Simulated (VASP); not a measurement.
# MnS (F-43m) in VASP: a series of runs

One crystal, MnS, is run at these levels: PBEsol; tasks: single point.

All numbers are computed with VASP 6.6.1; they aren't measurements. Logs are shortened: lines on timing, memory, paths and dates and some standing lists are left out, and cuts for length are marked.

## 1. The cell of the first run

The structure is cubic, space group F-43m (No. 216). The conventional cell has a = 5.612 Å, b = 5.612 Å, c = 5.612 Å, α = 90.00°, β = 90.00°, γ = 90.00°. Around Mn (site symmetry -43m) lie 4 S at 2.43 Å. S (site symmetry -43m) is surrounded by 4 Mn at 2.43 Å.

## 2. Single point, PBEsol, collinear spin, typed start (volume 22.096 Å^3 an atom, total moment held at 3.500 muB a cell)

Input file INCAR:

```
SYSTEM = MnS
ALGO     = Fast           ! electronic algorithm
EDIFF    = 1E-6           ! SCF threshold, eV
ENCUT    = 520            ! plane-wave cutoff, eV
GGA      = PS             ! functional
ISIF     = 2              ! what is computed and relaxed
ISMEAR   = 0              ! smearing method
ISPIN    = 2              ! spin polarisation
LASPH    = .True.         ! aspherical terms in the spheres
LCHARG   = .False.        ! write CHGCAR
LMAXMIX  = 4              ! l up to which the mixer works
LORBIT   = 11             ! projections on sites
LREAL    = .False.        ! projectors in reciprocal space
LWAVE    = .False.        ! write WAVECAR
MAGMOM   = 3.5 0          ! initial moments
NBANDS   = 20             ! bands
NELM     = 150            ! most SCF steps
NUPDOWN  = 3.5            ! fixed moment
PREC     = Accurate       ! precision mode
SIGMA    = 0.15           ! smearing width, eV
```

Input file KPOINTS:

```
k-points
0
Gamma
  16 16 16
  0 0 0
```

Input file POSCAR:

```
MnS
1.0
    0.0000000000      2.8061091103      2.8061091103
    2.8061091103      0.0000000000      2.8061091103
    2.8061091103      2.8061091103      0.0000000000
Mn S
1 1
Direct
    0.0000000000      0.0000000000      0.0000000000
    0.7500000000      0.7500000000      0.7500000000
```

Potentials or basis: VASP PAW PBE potentials, release 64 (Mn_pv, S).

Launch:

```bash
cat potpaw_PBE.64/Mn_pv/POTCAR potpaw_PBE.64/S/POTCAR > POTCAR
mpirun -np 1 vasp_std > vasp.out
```

OUTCAR:

```text
SYSTEM = MnS
   EDIFF = 1E-6
   ENCUT = 520
   GGA = PS
   ISIF = 2
   ISMEAR = 0
   ISPIN = 2
   LASPH = .True.
   LORBIT = 11
   LREAL = .False.
   NELM = 150
   NUPDOWN = 3.5
   PREC = Accurate

 ion  position               nearest neighbor table
   1  0.000  0.000  0.000-   2 2.43   2 2.43   2 2.43   2 2.43
   2  0.750  0.750  0.750-   1 2.43   1 2.43   1 2.43   1 2.43

  LATTYP: Found a face centered cubic cell.
 ALAT       =     5.6122182206

  Lattice vectors:

 A1 = (   0.0000000000,   2.8061091103,   2.8061091103)
 A2 = (   2.8061091103,   0.0000000000,   2.8061091103)
 A3 = (   2.8061091103,   2.8061091103,   0.0000000000)

Analysis of symmetry for initial positions (statically):
=====================================================================
 Subroutine PRICEL returns:
 Original cell was already a primitive cell.

 Routine SETGRP: Setting up the symmetry group for a
 face centered cubic supercell.

 Subroutine GETGRP returns: Found 24 space group operations
 (whereof 24 operations were pure point group operations)
 out of a pool of 48 trial point group operations.

The static configuration has the point symmetry T_d .

Analysis of symmetry for dynamics (positions and initial velocities):
=====================================================================
 Subroutine PRICEL returns:
 Original cell was already a primitive cell.

 Routine SETGRP: Setting up the symmetry group for a
 face centered cubic supercell.

 Subroutine GETGRP returns: Found 24 space group operations
 (whereof 24 operations were pure point group operations)
 out of a pool of 48 trial point group operations.

The dynamic configuration has the point symmetry T_d .

Analysis of structural, dynamic, and magnetic symmetry:
=====================================================================
 Subroutine PRICEL returns:
 Original cell was already a primitive cell.

 Routine SETGRP: Setting up the symmetry group for a
 face centered cubic supercell.

 Subroutine GETGRP returns: Found 24 space group operations
 (whereof 24 operations were pure point group operations)
 out of a pool of 48 trial point group operations.

The overall configuration has the point symmetry T_d .

 Subroutine INISYM returns: Found 24 space group operations
 (whereof 24 operations are pure point group operations),
 and found     1 'primitive' translations

----------------------------------------------------------------------------------------

                                     Primitive cell

  volume of cell :      44.1920

  direct lattice vectors                    reciprocal lattice vectors
     0.000000000  2.806109110  2.806109110    -0.178182665  0.178182665  0.178182665
     2.806109110  0.000000000  2.806109110     0.178182665 -0.178182665  0.178182665
     2.806109110  2.806109110  0.000000000     0.178182665  0.178182665 -0.178182665

  length of vectors
     3.968437561  3.968437561  3.968437561     0.308621429  0.308621429  0.308621429

  position of ions in fractional coordinates (direct lattice)
     0.000000000  0.000000000  0.000000000
     0.750000000  0.750000000  0.750000000

  ion indices of the primitive-cell ions
   primitive index   ion index
                 1           1
                 2           2

----------------------------------------------------------------------------------------

 KPOINTS: k-points

Automatic generation of k-mesh.
 Grid dimensions read from file:
 generate k-points for:   16   16   16

 Generating k-lattice:

  Cartesian coordinates                     Fractional coordinates (reciprocal lattice)
    -0.011136417  0.011136417  0.011136417     0.062500000  0.000000000  0.000000000
     0.011136417 -0.011136417  0.011136417     0.000000000  0.062500000  0.000000000
     0.011136417  0.011136417 -0.011136417     0.000000000  0.000000000  0.062500000

  Length of vectors
     0.019288839  0.019288839  0.019288839

  Shift w.r.t. Gamma in fractional coordinates (k-lattice)
     0.000000000  0.000000000  0.000000000

 Subroutine IBZKPT returns following result:
 ===========================================

 Found    145 irreducible k-points:

 Following reciprocal coordinates:
            Coordinates               Weight
  0.000000  0.000000  0.000000      1.000000
  0.062500  0.000000  0.000000      8.000000
  0.125000  0.000000  0.000000      8.000000
  0.187500  0.000000  0.000000      8.000000
  0.250000  0.000000  0.000000      8.000000
  0.312500  0.000000  0.000000      8.000000
[... 16 lines left out ...]
 -0.125000  0.062500  0.000000     24.000000
 -0.062500  0.062500  0.000000     12.000000
 [... further k-points ...]
   k-points           NKPTS =    145   k-points in BZ     NKDIM =    145   number of bands    NBANDS=     20
   number of dos      NEDOS =    301   number of ions     NIONS =      2
   total plane-waves  NPLWV =  27000
   dimension x,y,z NGX =    30 NGY =   30 NGZ =   30
   dimension x,y,z NGXF=    60 NGYF=   60 NGZF=   60
   ions per type =               1   1
   NGX,Y,Z   is equivalent  to a cutoff of  12.57, 12.57, 12.57 a.u.
   NGXF,Y,Z  is equivalent  to a cutoff of  25.14, 25.14, 25.14 a.u.
 SYSTEM =  MnS
   PREC   = accura    normal or accurate (medium, high low for compatibility)
   ISTART =      0    job   : 0-new  1-cont  2-samecut
   ICHARG =      2    charge: 1-file 2-atom 10-const
   ISPIN  =      2    spin polarized calculation?
   LNONCOLLINEAR =      F non collinear calculations
   LSORBIT =      F    spin-orbit coupling
   LASPH  =      T    aspherical Exc in radial PAW
   ENCUT  =  520.0 eV  38.22 Ry    6.18 a.u.   7.38  7.38  7.38*2*pi/ulx,y,z
   NELM   =    150;   NELMIN=  2; NELMDL= -5     # of ELM steps
   EDIFF  = 0.1E-05   stopping-criterion for ELM
   LREAL  =      F    real-space projection
   EDIFFG = 0.1E-04   stopping-criterion for IOM
   NSW    =      0    number of steps for IOM
   IBRION =     -1    ionic relax: 0-MD 1-quasi-New 2-CG
   NFREE  =      0    steps in history (QN), initial steepest desc. (CG)
   ISIF   =      2    stress and relaxation
   ISYM   =      2    0-nonsym 1-usesym 2-fastsym
   POTIM  = 0.5000    time-step for ionic-motion
   TEBEG  =    0.0;   TEEND  =   0.0 temperature during run
   PSTRESS=    0.0 pullay stress
   NELECT =      19.0000    total number of electrons
   NUPDOWN=       3.5000    fix difference up-down
   EMIN   =  10.00;   EMAX   =-10.00  energy-range for DOS
   EFERMI =   0.00;   METHOD = LEGACY
   ISMEAR =     0;   SIGMA  =   0.15  broadening in eV -4-tet -1-fermi 0-gaus
   EFERMI_NEDOS =   21; number of points for ismear=-14 and -15
   IALGO  =     68    algorithm
   IMIX   =      4    mixing-type and parameters
     AMIX     =   0.40;   BMIX     =  1.00
     AMIX_MAG =   1.60;   BMIX_MAG =  1.00
  volume/ion in A,a.u.               =      22.10       149.11
  Fermi-wavevector in a.u.,A,eV,Ry     =   1.235601  2.334947 20.772138  1.526709
  Thomas-Fermi vector in A             =   2.370244
   LORBIT       =     11    0 simple, 1 ext, 2 COOP (PROOUT), +10 PAW based schemes
   GGA     = PS    functional components
   LHFCALC =     F    Hartree Fock is set to
   AEXX    =    0.0000 exact exchange contribution
   IVDW    =     0    specifies the selected vdW correction
   LEPSILON=     F    determine dielectric tensor
   LRPA    =     F    only Hartree local field effects (RPA)
 spin polarized calculation
 RMM-DIIS sequential band-by-band and
 Gauss-broadening in eV      SIGMA  =   0.15
  energy-cutoff  :      520.00
  volume of cell :       44.19
 maximum number of plane-waves:      1243
 NGX is ok and might be reduce to    30
   NGX = 15   NGY = 15   NGZ = 15

 number of electron      18.9999987 magnetization       3.4999997

 Free energy of the ion-electron system (eV)
  ---------------------------------------------------
  ext. energy  EPLUGINS =         0.00000000
  ---------------------------------------------------
  free energy    TOTEN  =       -14.29655394 eV

  energy without entropy =      -14.26171604  energy(sigma->0) =      -14.27913499

 E-fermi :   4.5114     XC(G=0):  -9.5779

 val. band max:        4.4969087297   @ k =   0.1875   0.1875   0.0000
 cond. band min:       3.5281355245   @ k =   0.4375   0.1250   0.0625
 fundamental gap:     -0.9687732052
 Fermi energy:         3.5237859381

 spin component 1

 k-point     1 :       0.0000    0.0000    0.0000
  band No.  band energies     occupation
      1     -45.7058      1.00000
      2     -45.7058      1.00000
      3     -45.7058      1.00000
      4      -9.7241      1.00000
      5      -0.3267      1.00000
      6      -0.3267      1.00000
[... 12 lines left out ...]
     19      16.2063      0.00000
     20      17.0262      0.00000

 k-point     2 :       0.0625    0.0000    0.0000
  band No.  band energies     occupation
      1     -45.7059      1.00000
      2     -45.7058      1.00000
      3     -45.7058      1.00000
      4      -9.7019      1.00000
      5      -0.3753      1.00000
      6      -0.3179      1.00000
[... 12 lines left out ...]
     19      16.2465      0.00000
     20      17.0099      0.00000
[... 465 lines left out ...]
      3     -45.7059      1.00000
      4      -9.5900      1.00000
      5      -0.5970      1.00000
      6      -0.2823      1.00000
[... 12 lines left out ...]
     19      16.2302      0.00000
     20      17.6184      0.00000

 k-point    24 :      -0.0625    0.0625    0.0000
  band No.  band energies     occupation
      1     -45.7061      1.00000
      2     -45.7059      1.00000
      3     -45.7058      1.00000
      4      -9.6657      1.00000
      5      -0.4502      1.00000
      6      -0.3057      1.00000
[... 12 lines left out ...]
     19      16.4154      0.00000
     20      17.1363      0.00000

 [... further k-points ...]

 spin component 2

 k-point     1 :       0.0000    0.0000    0.0000
  band No.  band energies     occupation
      1     -42.1703      1.00000
      2     -42.1703      1.00000
      3     -42.1703      1.00000
      4      -9.6942      1.00000
      5       0.6253      1.00000
      6       0.6253      1.00000
[... 12 lines left out ...]
     19      16.7716      0.00000
     20      17.4464      0.00000

 k-point     2 :       0.0625    0.0000    0.0000
  band No.  band energies     occupation
      1     -42.1705      1.00000
      2     -42.1703      1.00000
      3     -42.1703      1.00000
      4      -9.6731      1.00000
      5       0.5346      1.00000
      6       0.6295      1.00000
[... 12 lines left out ...]
     19      16.6698      0.00000
     20      17.6165      0.00000
[... 465 lines left out ...]
      3     -42.1704      1.00000
      4      -9.5670      1.00000
      5       0.1517      1.00000
      6       0.6129      1.00000
[... 12 lines left out ...]
     19      16.5954      0.00000
     20      18.1564      0.00000

 k-point    24 :      -0.0625    0.0625    0.0000
  band No.  band energies     occupation
      1     -42.1707      1.00000
      2     -42.1704      1.00000
      3     -42.1704      1.00000
      4      -9.6388      1.00000
      5       0.4056      1.00000
      6       0.6180      1.00000
[... 12 lines left out ...]
     19      16.7801      0.00000
     20      17.6538      0.00000

 [... further k-points ...]

------------------------ aborting loop because EDIFF is reached ----------------------------------------

  FORCE on cell =-STRESS in cart. coord.  units (eV):
  Direction    XX          YY          ZZ          XY          YZ          ZX
  --------------------------------------------------------------------------------------
  -------------------------------------------------------------------------------------
  Total       -3.4970224     -3.4970224     -3.4970224      0.0000000      0.0000000      0.0000000
  in kB     -126.7842604   -126.7842604   -126.7842604      0.0000000      0.0000000      0.0000000
  external PRESSURE =    -126.7842604 kB  Pullay stress =       0.0000000 kB

 VOLUME and BASIS-vectors are now :
 -----------------------------------------------------------------------------
  energy-cutoff  :      520.00
  volume of cell :       44.19
      direct lattice vectors                 reciprocal lattice vectors
     0.000000000  2.806109110  2.806109110    -0.178182665  0.178182665  0.178182665
     2.806109110  0.000000000  2.806109110     0.178182665 -0.178182665  0.178182665
     2.806109110  2.806109110  0.000000000     0.178182665  0.178182665 -0.178182665

 POSITION                                       TOTAL-FORCE (eV/Angst)
 -----------------------------------------------------------------------------------
      0.00000      0.00000      0.00000        -0.000000     -0.000000      0.000000
      4.20916      4.20916      4.20916         0.000000      0.000000     -0.000000
 -----------------------------------------------------------------------------------
    total drift:                                0.000000      0.000000      0.000000

  FREE ENERGIE OF THE ION-ELECTRON SYSTEM (eV)
  ---------------------------------------------------
  free  energy   TOTEN  =       -14.2965539435 eV

  energy  without entropy=      -14.2617160416  energy(sigma->0) =      -14.27913499

 total charge

# of ion       s       p       d       tot
------------------------------------------
    1        0.249   6.185   4.989  11.423
    2        1.317   2.330   0.000   3.648
--------------------------------------------------
tot          1.567   8.515   4.989  15.071

 magnetization (x)

# of ion       s       p       d       tot
------------------------------------------
    1        0.037   0.033   3.312   3.381
    2        0.004  -0.085   0.000  -0.081
--------------------------------------------------
tot          0.040  -0.052   3.312   3.300
```

Run time: 4 min. Hardware: 1 thread of AMD EPYC 7R43 (Zen 3), shared host; peak memory 0.28 GiB.

What came out:

- Free energy: -14.2966 eV
- Pressure: -12.7 GPa
- Net moment: 3.50 μB per cell
- Site moments: Mn +3.38; S -0.08 μB
- Valence electrons inside the program's atomic spheres: Mn 11.42; S 3.65

Caveat: the PAW data sets were made with another functional, which shifts forces and pressure a little; the total moment is fixed, so each spin has its own Fermi level; a cell with one magnetic atom can't hold antiferromagnetic order, which such compounds often take.

## 3. Single point, PBEsol (volume 16.997 Å^3 an atom, total moment held at 0.000 muB a cell)

Input file INCAR:

```
  ALGO = Normal
  EDIFF = 1E-6
  ENCUT = 520
  GGA = PS
  ISIF = 2
  ISMEAR = 0
  LASPH = T
  LCHARG = F
  LREAL = F
  LWAVE = F
  NBANDS = 16
  NELM = 100
  PREC = Accurate
  SIGMA = 0.15
```

Input file KPOINTS:

```
k-points
0
Gamma
  16 16 16
```

Input file POSCAR:

```
MnS
1.0
    0.0000000000      2.5711303299      2.5711303299
    2.5711303299      0.0000000000      2.5711303299
    2.5711303299      2.5711303299      0.0000000000
Mn S
1 1
Direct
    0.0000000000      0.0000000000      0.0000000000
    0.7500000000      0.7500000000      0.7500000000
```

Potentials or basis: VASP PAW PBE potentials, release 64 (Mn_pv, S).

Launch:

```bash
cat potpaw_PBE.64/Mn_pv/POTCAR potpaw_PBE.64/S/POTCAR > POTCAR
mpirun -np 1 vasp_std > vasp.out
```

Run time: 61 s. Hardware: 1 thread of AMD EPYC 7R43 (Zen 3), shared host; peak memory 0.17 GiB.

It converged, with:

```
Free energy            : -14.5558 eV
Pressure               : -15.1 GPa
Band gap on the k mesh : none (metal or under the smearing width)
```

Levels at points of the mesh, in eV from the Fermi level:
| k point | band 5 | band 6 | band 7 | band 8 | band 9 | band 10 | band 11 | band 12 | band 13 | band 14 |
| --- | --- | --- | --- | --- | --- | --- | --- | --- | --- | --- |
| (0.00, 0.00, 0.00) | -4.28 | -4.28 | -4.28 | -0.59 | -0.59 | 3.05 | 3.10 | 3.10 | 3.10 | 7.54 |
| (0.50, 0.00, 0.00) | -6.12 | -4.05 | -4.05 | -0.40 | -0.40 | -0.29 | 1.63 | 1.63 | 4.97 | 8.19 |
| (0.50, 0.50, 0.00) | -6.14 | -3.82 | -3.82 | -1.38 | -0.17 | -0.06 | 0.23 | 0.23 | 4.95 | 6.40 |

Caveat: so large a pressure means that the cell lies far from this level's equilibrium, or that cutoff or potentials fall short; the potentials were made for another functional, which shifts forces and pressure; the run has no spin polarisation; semilocal functionals often make such compounds metallic where correlation or magnetic order opens a gap, which also shifts bond lengths. Spin polarisation is off, so any magnetic state and its effect on volume and gap are missing.
